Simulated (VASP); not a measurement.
SnS: equation of state with PBEsol

The system is SnS.

```
Sn S
1.0
     0.00000    2.90000    2.90000
     2.90000    0.00000    2.90000
     2.90000    2.90000    0.00000
Sn S
1 1
Direct
  0.50000 0.50000 0.50000
  0.00000 0.00000 0.00000
```

Measurements of this composition are mostly on another form, of space group No. 62.

* Program: VASP 6.6.1
* Task: equation of state
* Functional: PBEsol
* Potentials or basis: VASP PAW PBE potentials, release 64 (Sn_d, S)
* Cutoff: 520 eV
* k mesh: 8 × 8 × 8
* Occupations: fermi-dirac, width 0.05 eV
* Spin: no spin polarisation

| Property | Result |
| --- | --- |
| Equilibrium volume | 23.66 Å³/atom |
| Bulk modulus | 61 GPa |
| Pressure derivative of the bulk modulus | 4.1 |

Energy against volume, from the lowest point:
| volume (Å³/atom) | energy (meV/atom) |
| --- | --- |
| 22.926 | 4.12 |
| 23.413 | 0.04 |
| 23.901 | 0.00 |
| 24.389 | 3.63 |
| 24.877 | 10.54 |
| 25.365 | 20.43 |
| 25.852 | 33.00 |

All runs of the series together: 110 s on 1 thread of Intel(R) Xeon(R) Platinum 8488C (Sapphire Rapids), with other jobs on the host.

Caveat: the PAW data sets were made with another functional, which shifts forces and pressure a little.
